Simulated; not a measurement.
**Rh: predicting SCF behaviour**

System: Rh, the coordinates of a database entry, unrelaxed (space group Fm-3m); the cell holds 1 atom. Forces or pressure are large there, so the entry is far from the computed equilibrium and may be faulty or of a sample under other conditions. Source: COD entry 2100454; the sample's temperature and pressure aren't taken into account, and it need not be the stable phase.

```
Rh
1.0
     0.00000    1.79548    1.79548
     1.79548    0.00000    1.79548
     1.79548    1.79548    0.00000
Rh
1
Direct
  0.00000 0.00000 0.00000
```

Site labels below count the atoms in this order, from 1.

Computed with DFT, PBE, PAW, plane waves, scalar-relativistic.

```
Plane-wave cutoff : 420 eV
k-point mesh      : 14×14×14 (Γ-centred)
Occupations       : Fermi–Dirac smearing, 0.1 eV
Valence electrons : 17
Spin              : off
```

The starting density is a sum of atomic densities corrected by a trained network, so it is already close to self-consistency.

Default run: converged in 6 iterations, with no gap on the k-mesh. The search for lower states is off, and runs that name a mixer don't switch to direct minimisation.

Problem. Outcome with Methfessel–Paxton smearing, width 1.2 eV (limit 100 iterations)?

Solution. Converged in 5 iterations: free energy shifted by +11.2 meV/atom, zero-width estimate shifted by +8.7 meV/atom, pressure 82.5 GPa against 81.6.

Problem. What happens with cutoff 60 eV (limit 100 iterations)?

Solution. Input refused. inconsistent input (basis.ecutwfc, kpoints): the smallest per-k basis holds n_pw = 8 plane waves (k-point 103, counted from 0 among those solved) but the deck needs at least 10 band(s) per channel, and no run solves more bands than the smallest per-k basis has plane waves [...]

Problem. What happens with Broyden, β 0.7, history 2, no preconditioner (limit 100 iterations)?

Solution. Converged in 5 iterations: the same free energy.

Problem. Rank these settings by the iterations they needed, fewest first.
A. Broyden, β 0.7, history 2, no preconditioner
B. direct minimisation
C. Broyden, β 0.3, history 16, no preconditioner

Solution. B (4), A (5), C (6).

Time and hardware: 5 of the runs behind this needed 0.6 to 1.3 s of wall time each (median 0.66 s), on 2 threads of Arm Neoverse V1. Launch command: `dft run input.yaml --threads 2 --pin off --max-ram 5120MiB --backend cpu --events-out ev --progress --plain --runs-dir out`. The hosts were shared, and the program was a development build.
